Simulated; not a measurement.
# CaS (Oldhamite) (Fm-3m): further runs

One crystal, CaS (Oldhamite), is run at these levels: PBEsol; tasks: single point, equation of state.

All numbers are computed with an electronic-structure code; they aren't measurements. Logs are shortened: lines on timing, memory, paths and dates and some standing lists are left out, and cuts for length are marked.

**1. The structure**

It takes space group Fm-3m (No. 225, cubic). Conventional cell: a = 5.686 Å, b = 5.686 Å, c = 5.686 Å, α = 90.00°, β = 90.00°, γ = 90.00°. Ca (site symmetry m-3m) has 6 S at 2.84 Å as nearest neighbours. S (site symmetry m-3m) is surrounded by 6 Ca at 2.84 Å.

**2. Single point, PBEsol, 21.60 Å³/atom (volume scaled by 0.94)**

input.yaml reads:

```yaml
crystal:
  lattice:
    - [0.0, 2.7849633071, 2.7849633071]
    - [2.7849633071, 0.0, 2.7849633071]
    - [2.7849633071, 2.7849633071, 0.0]
  atoms:
    - { symbol: Ca, position: [0.0, 0.0, 0.0] }
    - { symbol: S, position: [0.5, 0.5, 0.5] }
kpoints:
  mp_grid: { grid: [8, 8, 8] }
scf:
  occupations: { method: fermi_dirac, width: 0.05 }
hamiltonian:
  xc: pbesol
  pseudopotentials: { kind: all_electron, lapw: { basis_error: 0.001 } }
output:
  forces: true
  stress: true
  eigenvalues: true
```

Potentials or basis: all-electron LAPW, scalar-relativistic.

On the command line:

```sh
$ dft run input.yaml --threads 1 --pin off --max-ram 3072MiB --backend cpu --events-out ev --progress --plain --runs-dir out
```

The program printed:

```text
Warning: RAYON_NUM_THREADS=1 ignored (pool sized by the plan → 1); use --threads N
LAPW: plane waves up to 6.753 Å⁻¹, error target 1.0e-3 eV per atom; small_component_spin mean_spin; S in spheres of 1.327 Å, 14 of its electrons in bands, Dirac shells []; Ca in spheres of 1.458 Å, 10 of its electrons in bands, Dirac shells [] (how accurate: hamiltonian.pseudopotentials.lapw.basis_error, Limitations)
Engine: dft, x86_64-unknown-linux-gnu
Pseudopotentials: kind: all_electron
Pseudopotential: Ca, LAPW, valence charge 10, lapw/all_electron/scalar/gaussian/Ca, Koelling and Harmon's equation, gaussian nucleus
Pseudopotential: S, LAPW, valence charge 14, lapw/all_electron/scalar/gaussian/S, Koelling and Harmon's equation, gaussian nucleus
Functional definition: PBEsol
  exchange = pbesol_x
  correlation = pbesol_c
Crystal: 2 atoms, lattice volume = 43.200 Å³
Basis set: ecut = 173.76708979205347 eV, 229 PW (Γ), exchange–correlation at level 2
Bands: 16, of which v1, the nominal top of the filled ones, is band 12 counted from 1 (11 counted from 0)
Symmetry: 48 space group operations
Space group: Fm-3m (ITA 225), of the structure as read, at distance tolerance 3.5e-5 Å
k-points: 29 of 512
Non-local potential: Ca, projectors of the file, none
Non-local potential: S, projectors of the file, none
Initial density: superposition of atomic densities (chi_scale 0.1, normalization cell, long waves kept (reshape's long-wave potential 0.00 eV rms))
Initial wavefunctions: plane waves of lowest kinetic energy (no species holds an atomic orbital)
Functional: x = pbesol(κ = 0.804, μ = 0.12345679012345678), c = pbesol(β = 0.046)
iter 1 solved again at ethr=2.67e-3 eV; its pass at ethr=1.00e-1 eV (dr2=6.41e-1 eV) is discarded
SCF iter   1: F=—  HF=-29341.475132 eV  |F-HF|=—  |Δ(HF+E_count)|=         —  Δρ=2.84e-2  dr2=6.41e-1  ethr=2.67e-3  ⟨swp⟩=2.1  Hψ=3263  notcnv=0
preconditioner: auto → none  [insulator: Δε(μ)=2.701 eV  Ē_g=16.585 eV  σ=0.050 eV  W_gap=1.00  n_scr=14 (ndim 8)  ℏωp=21.1 eV  f_vac=0.000  D(μ)=0.00/eV (n_scr^D=0)  ε∞_Penn≈2.6]
iter 2 solved again at ethr=6.74e-5 eV; its pass at ethr=2.67e-3 eV (dr2=1.62e-2 eV) is discarded
SCF iter   2: F=—  HF=-29341.295086 eV  |F-HF|=—  |Δ(HF+E_count)|=   1.80e-1  Δρ=6.16e-3  dr2=1.61e-2  ethr=6.74e-5  ⟨swp⟩=2.0  Hψ=2548  notcnv=0
SCF iter   3: F=—  HF=-29341.287045 eV  |F-HF|=—  |Δ(HF+E_count)|=         —  Δρ=4.51e-3  dr2=1.42e-2  ethr=6.72e-5  ⟨swp⟩=2.6  Hψ=1563  notcnv=0
the basis was enlarged: its passes take 109.6 KiB over the memory plan, 1 of 1 planned eigensolver slots
SCF iter   4: F=—  HF=-29341.289330 eV  |F-HF|=—  |Δ(HF+E_count)|=   2.29e-3  Δρ=1.07e-3  dr2=7.44e-4  ethr=5.90e-5  ⟨swp⟩=2.0  Hψ=1423  notcnv=0
SCF iter   5: F=—  HF=-29341.289561 eV  |F-HF|=—  |Δ(HF+E_count)|=   2.30e-4  Δρ=1.48e-4  dr2=1.26e-5  ethr=3.10e-6  ⟨swp⟩=2.0  Hψ=1421  notcnv=0
SCF iter   6: F=-29341.289575 eV  HF=-29341.289575 eV  |F-HF|=1.45e-7  |Δ(HF+E_count)|=   1.45e-5  Δρ=1.38e-5  dr2=4.65e-8  ethr=5.27e-8  ⟨swp⟩=2.5  Hψ=1439  notcnv=0
SCF 1 converged in 6 iterations: F = -29341.289575 eV  dr2 = 4.65e-8
SCF converged after 6 iterations
Free energy (F): -29341.289575 eV
Harris-Foulkes:  -29341.289575 eV  (|F-HF|=1.45e-7)
Internal energy: -29341.289575 eV  (E = F + TS)
E sigma→0 (E₀):  -29341.289575 eV
Fermi energy:    8.310571 eV
--- Per-component energies (eV) ---
  E_band       = -1349.349854
  E_kinetic    = 29529.058668
  E_xc         = -1643.510441
  E_electrostatic = -57226.837803  (all electrons and nuclei)
  E_smearing   = -0.000000  (= −TS)
  E_closure    = 0.000000  (closes the sum)
  E_atoms      = -29330.408129  (free atoms, spherical and without spin; not in F)
  Σ components = -29341.289575   (vs F -29341.289575, Δ=0.00e0)
  Basis errors (estimates in eV, not in F): energy 3.8e-4 per atom: plane waves 3.4e-4 (2.0e-4 summed), levels above the bands 1.6e-34, relativity 1.0e-8, radial functions 3.5e-5, core shells 8.0e-7; eigenvalues (radial functions only) 9.6e-7; not estimated: angular momenta, meshes, grids; target (lapw.basis_error) 1.0e-3; muffin-tin radii S 1.327 Å, Ca 1.458 Å
--- Forces (eV/Å), atoms counted from 1 ---
  atom   1  Ca    -0.00000000     0.00000000     0.00000000
  atom   2  S      0.00000000     0.00000000     0.00000000
  max |Σ_I F_I| component: 6.02e-30 eV/Å
--- Stress (GPa, compression-positive) ---
        2.229724       0.000000       0.000000
        0.000000       2.229724       0.000000
        0.000000       0.000000       2.229724
  P = ⅓ Tr σ = 2.2297 GPa (22.297 kbar)
--- Band table (eV; the first three rows and the last of 29) ---
  k-point 0: bands = ["-195.8632", "-140.9080", "-140.9080", "-140.9080", "-31.5108", "-12.5795", "-12.5795", "-12.5795", "-4.2777", "7.2758", "7.2758", "7.2758", "11.3333", "11.3333", "11.3333", "11.6771"]
  k-point 1: bands = ["-195.8632", "-140.9080", "-140.9080", "-140.9080", "-31.5084", "-12.6153", "-12.5820", "-12.5820", "-4.1481", "6.5522", "7.0124", "7.0124", "11.3631", "11.5869", "11.5869", "12.4598"]
  k-point 2: bands = ["-195.8632", "-140.9080", "-140.9080", "-140.9080", "-31.5024", "-12.6996", "-12.5881", "-12.5881", "-3.8185", "5.2803", "6.5065", "6.5065", "11.4938", "12.2287", "12.2287", "13.6169"]
  k-point 28: bands = ["-195.8632", "-140.9080", "-140.9080", "-140.9080", "-31.4887", "-12.6969", "-12.6969", "-12.6614", "-3.4145", "5.3286", "5.3286", "5.5589", "12.0832", "12.0832", "13.4047", "13.9630"]
```

Run time: 3.5 s. Hardware: 1 thread of AMD EPYC 7R43 (Zen 3), shared host; peak memory 0.29 GiB.

What came out:

- Free energy: -29341.2896 eV
- Pressure: 2.2 GPa
- Band gap on the k mesh: 2.07 eV, indirect (least direct gap 2.93 eV)

**3. Single point, PBEsol, 22.06 Å³/atom (volume scaled by 0.96)**

Edit input.yaml of step 2 so:

```diff
@@ -2,5 +2,5 @@
   lattice:
-    - [0.0, 2.7849633071, 2.7849633071]
-    - [2.7849633071, 0.0, 2.7849633071]
-    - [2.7849633071, 2.7849633071, 0.0]
+    - [0.0, 2.8045763709, 2.8045763709]
+    - [2.8045763709, 0.0, 2.8045763709]
+    - [2.8045763709, 2.8045763709, 0.0]
   atoms:
```

Potentials or basis: all-electron LAPW, scalar-relativistic.

On the command line:

```sh
$ dft run input.yaml --threads 1 --pin off --max-ram 3072MiB --backend cpu --events-out ev --progress --plain --runs-dir out
```

Wall time 4.7 s (1 thread of AMD EPYC 7R43 (Zen 3), shared host); peak memory 0.28 GiB.

Results (log left out):

```yaml
Free_energy: -29341.2982 eV
Pressure: 0.8 GPa
Band_gap_on_the_k_mesh: 2.13 eV, indirect (least direct gap 2.98 eV)
```

**4. Single point, PBEsol, 22.52 Å³/atom (volume scaled by 0.98)**

Edit input.yaml of step 3 so:

```diff
@@ -2,5 +2,5 @@
   lattice:
-    - [0.0, 2.8045763709, 2.8045763709]
-    - [2.8045763709, 0.0, 2.8045763709]
-    - [2.8045763709, 2.8045763709, 0.0]
+    - [0.0, 2.8239188882, 2.8239188882]
+    - [2.8239188882, 0.0, 2.8239188882]
+    - [2.8239188882, 2.8239188882, 0.0]
   atoms:
```

On the command line:

```sh
$ dft run input.yaml --threads 1 --pin off --max-ram 3072MiB --backend cpu --events-out ev --progress --plain --runs-dir out
```

Run time: 4.2 s. Hardware: 1 thread of AMD EPYC 7R43 (Zen 3), shared host; peak memory 0.28 GiB.

Results (log left out):

* Free energy: -29341.2991 eV
* Pressure: -0.5 GPa
* Band gap on the k mesh: 2.18 eV, indirect (least direct gap 3.02 eV)

**5. Single point, PBEsol, 22.98 Å³/atom**

Edit input.yaml of step 4 so:

```diff
@@ -2,5 +2,5 @@
   lattice:
-    - [0.0, 2.8239188882, 2.8239188882]
-    - [2.8239188882, 0.0, 2.8239188882]
-    - [2.8239188882, 2.8239188882, 0.0]
+    - [0.0, 2.843, 2.843]
+    - [2.843, 0.0, 2.843]
+    - [2.843, 2.843, 0.0]
   atoms:
```

On the command line:

```sh
$ dft run input.yaml --threads 1 --pin off --max-ram 3072MiB --backend cpu --events-out ev --progress --plain --runs-dir out
```

Wall time 4.2 s (1 thread of AMD EPYC 7R43 (Zen 3), shared host); peak memory 0.28 GiB.

The run converged. Its results:

```yaml
Free_energy: -29341.2929 eV
Pressure: -1.6 GPa
Band_gap_on_the_k_mesh: 2.23 eV, indirect (least direct gap 3.05 eV)
```

**6. Single point, PBEsol, 23.44 Å³/atom (volume scaled by 1.02)**

Edit input.yaml of step 5 so:

```diff
@@ -2,5 +2,5 @@
   lattice:
-    - [0.0, 2.843, 2.843]
-    - [2.843, 0.0, 2.843]
-    - [2.843, 2.843, 0.0]
+    - [0.0, 2.8618283633, 2.8618283633]
+    - [2.8618283633, 0.0, 2.8618283633]
+    - [2.8618283633, 2.8618283633, 0.0]
   atoms:
```

Potentials or basis: all-electron LAPW, scalar-relativistic.

On the command line:

```sh
$ dft run input.yaml --threads 1 --pin off --max-ram 3072MiB --backend cpu --events-out ev --progress --plain --runs-dir out
```

Wall time 4.1 s (1 thread of AMD EPYC 7R43 (Zen 3), shared host); peak memory 0.28 GiB.

The run converged. Its results:

```
Free energy            : -29341.2805 eV
Pressure               : -2.7 GPa
Band gap on the k mesh : 2.27 eV, indirect (least direct gap 3.08 eV)
```

**7. Single point, PBEsol, 23.90 Å³/atom (volume scaled by 1.04)**

Edit input.yaml of step 6 so:

```diff
@@ -2,5 +2,5 @@
   lattice:
-    - [0.0, 2.8618283633, 2.8618283633]
-    - [2.8618283633, 0.0, 2.8618283633]
-    - [2.8618283633, 2.8618283633, 0.0]
+    - [0.0, 2.8804121851, 2.8804121851]
+    - [2.8804121851, 0.0, 2.8804121851]
+    - [2.8804121851, 2.8804121851, 0.0]
   atoms:
```

On the command line:

```sh
$ dft run input.yaml --threads 1 --pin off --max-ram 3072MiB --backend cpu --events-out ev --progress --plain --runs-dir out
```

It took 4.5 s on 1 thread of AMD EPYC 7R43 (Zen 3), shared host; peak memory 0.28 GiB.

Results (log left out):

* Free energy: -29341.2624 eV
* Pressure: -3.6 GPa
* Band gap on the k mesh: 2.32 eV, indirect (least direct gap 3.11 eV)

**8. Single point, PBEsol, 24.36 Å³/atom (volume scaled by 1.06)**

Edit input.yaml of step 7 so:

```diff
@@ -2,5 +2,5 @@
   lattice:
-    - [0.0, 2.8804121851, 2.8804121851]
-    - [2.8804121851, 0.0, 2.8804121851]
-    - [2.8804121851, 2.8804121851, 0.0]
+    - [0.0, 2.8987592541, 2.8987592541]
+    - [2.8987592541, 0.0, 2.8987592541]
+    - [2.8987592541, 2.8987592541, 0.0]
   atoms:
```

On the command line:

```sh
$ dft run input.yaml --threads 1 --pin off --max-ram 3072MiB --backend cpu --events-out ev --progress --plain --runs-dir out
```

Wall time 3.9 s (1 thread of AMD EPYC 7R43 (Zen 3), shared host); peak memory 0.28 GiB.

It converged, with:

```
Free energy            : -29341.2392 eV
Pressure               : -4.5 GPa
Band gap on the k mesh : 2.36 eV, indirect (least direct gap 3.14 eV)
```

**9. Equation of state, PBEsol**

Potentials or basis: all-electron LAPW, scalar-relativistic.

No new run: the results of the series are fitted here.

What came out:

- Equilibrium volume: 22.34 Å³/atom
- Bulk modulus: 62 GPa
- Pressure derivative of the bulk modulus: 4.2

Energy against volume, from the lowest point:
```tsv
volume (Å³/atom)	energy (meV/atom)
21.600	4.74
22.060	0.43
22.519	0.00
22.979	3.07
23.439	9.29
23.898	18.33
24.358	29.91
```
